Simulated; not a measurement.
The system is SrFe2As2.

```
Sr As Fe
1.0
    -1.96215    1.96215    6.18220
     1.96215   -1.96215    6.18220
     1.96215    1.96215   -6.18220
Sr As Fe
1 2 2
Direct
  0.00000 0.00000 0.00000
  0.64000 0.64000 0.00000
  0.36000 0.36000 0.00000
  0.75000 0.25000 0.50000
  0.25000 0.75000 0.50000
```

Base run:

| Item | Value |
| --- | --- |
| Program | unnamed code |
| Functional | PBE |
| Potentials or basis | built-in PAW |
| Cutoff | 420 eV (not typed: the program's choice for these potentials) |
| k mesh | 10 × 10 × 10 |
| Occupations | fermi-dirac, width 0.05 eV |
| Spin | no spin polarisation |

Its results: band gap on the k mesh none (metal or under the smearing width); pressure -5.2 GPa; largest force 1.308 eV/Å.

Problem. The run is repeated on the same cell with these changes: spin from no spin polarisation to collinear spin, ferromagnetic start. What comes out?

Solution. Band gap on the k mesh none (metal or under the smearing width); pressure -1.2 GPa; net moment 0.00 μB per cell; site moments Sr +0.00; As -0.00; Fe +1.74, -1.74 μB; largest force 0.600 eV/Å.

Caveats: forces of over 1 eV/Å show positions far from the minimum, so gaps and moduli don't describe the material at rest (some runs); the starting moments weren't kept (some runs).

Of two timed runs behind this (PBE single point; inputs of 5 atoms), the shorter took 12 s of wall time and the longer 6.6 min, on 2 threads of Arm Neoverse V2. Launch command: `dft run input.yaml --threads 2 --pin off --max-ram 5632MiB --backend cpu --events-out ev --progress --plain --runs-dir out`. The hosts were shared, so the times are rough. The program was a development build.
